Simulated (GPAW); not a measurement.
Crystal: LiHg.

```xyz
2
Lattice="3.2870 0.0000 0.0000 0.0000 3.2870 0.0000 0.0000 0.0000 3.2870" Properties=species:S:1:pos:R:3 pbc="T T T"
Hg    1.6435    1.6435    1.6435
Li    0.0000    0.0000    0.0000
```

| Property | Result |
| --- | --- |
| Program | GPAW 26.7.0 |
| Task | relaxation of cell and atoms |
| Functional | RPBE |
| Potentials or basis | the program's PAW data sets (release 1.2.1) made for this functional |
| Cutoff | 800 eV |
| Basis | pw |
| k mesh | 8 × 8 × 8 |
| Occupations | fermi-dirac, width 0.05 eV |
| Spin | no spin polarisation |

At the start: pressure 4.2 GPa; volume 17.76 Å³/atom.

Task: How do energy, volume and symmetry change on relaxing?

Result: Over 4 steps the energy falls by 28.8 meV/atom and the volume is 20.10 Å³/atom (+13.2 %); space group Pm-3m (No. 221, to 0.05 Å).

The path:
```csv
step,energy change (eV),largest force (eV/Å),pressure (GPa),volume (Å³)
1,0.0000,0.0000,4.24,35.51
2,-0.0090,0.0000,3.78,35.87
3,-0.0557,0.0000,0.63,39.37
4,-0.0576,0.0000,0.04,40.20
```

Final structure:
```xyz
2
Lattice="3.4256 0.0000 0.0000 0.0000 3.4256 0.0000 0.0000 0.0000 3.4256" Properties=species:S:1:pos:R:3 pbc="T T T"
Hg    1.7128    1.7128    1.7128
Li    0.0000    0.0000    0.0000
```

Caveat: the real-space grid changes only in steps as the cell moves.

The RPBE cell relaxation behind this (2 atoms in its input) took 80 s of wall time on one thread of Arm Neoverse V1. The host was shared, so the time is rough.
